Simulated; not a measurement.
Input of a run:

input.yaml

```yaml
crystal:
  lattice:
    - [0.0, 3.0393308489, 3.0393308489]
    - [3.0393308489, 0.0, 3.0393308489]
    - [3.0393308489, 3.0393308489, 0.0]
  atoms:
    - { symbol: Lu, position: [0.0, 0.0, 0.0] }
    - { symbol: Sb, position: [0.5, 0.5, 0.5] }
kpoints:
  mp_grid: { grid: [8, 8, 8] }
  band_path:
    path:
      - [0.0, 0.0, 0.0]
      - [0.5, 0.0, 0.5]
      - [0.5, 0.25, 0.75]
      - [0.375, 0.375, 0.75]
      - [0.0, 0.0, 0.0]
      - [0.5, 0.5, 0.5]
      - [0.625, 0.25, 0.625]
      - [0.5, 0.25, 0.75]
    npoints: 12
scf:
  occupations: { method: fermi_dirac, width: 0.05 }
hamiltonian:
  xc: revpbe
  pseudopotentials: { kind: all_electron, lapw: { basis_error: 0.001 } }
output:
  forces: true
  stress: true
  eigenvalues: true
```

Potentials or basis: all-electron LAPW, scalar-relativistic.

Run with:

```sh
$ dft run input.yaml --threads 1 --pin off --max-ram 3072MiB --backend cpu --events-out ev --progress --plain --runs-dir out
```

Question: Estimate the pressure.

Answer: 1.9 GPa.

Question: Estimate the band gap along the path.

Answer: None (metal or under the smearing width).

Levels at the corners of the path, in eV from the Fermi level:
| point | band 26 | band 27 | band 28 | band 29 | band 30 | band 31 | band 32 | band 33 |
| --- | --- | --- | --- | --- | --- | --- | --- | --- |
| Γ | -5.36 | 0.81 | 0.81 | 0.81 | 1.25 | 1.25 | 1.25 | 1.94 |
| X | -5.37 | -3.35 | -0.93 | -0.93 | -0.45 | 1.68 | 2.89 | 4.09 |
| W | -5.35 | -2.76 | -2.76 | -2.68 | 2.35 | 2.58 | 2.58 | 4.09 |
| K | -5.36 | -3.15 | -3.08 | -1.45 | 0.92 | 3.25 | 3.58 | 4.03 |
| Γ | -5.36 | 0.81 | 0.81 | 0.81 | 1.25 | 1.25 | 1.25 | 1.94 |
| L | -5.34 | -4.87 | -1.84 | -1.84 | 3.19 | 3.30 | 3.30 | 3.37 |
| U | -5.36 | -3.15 | -3.08 | -1.45 | 0.92 | 3.25 | 3.58 | 4.03 |
| W | -5.35 | -2.76 | -2.76 | -2.68 | 2.35 | 2.58 | 2.58 | 4.09 |

Caveat: spin-orbit coupling is left out, which moves the levels of the heavy elements.

Cost: the revPBE band structure behind this (2 atoms in its input) took 21 s on one thread of Arm Neoverse V2, with a peak memory of 0.32 GiB. The host was shared, so the time is rough. The program was a development build.
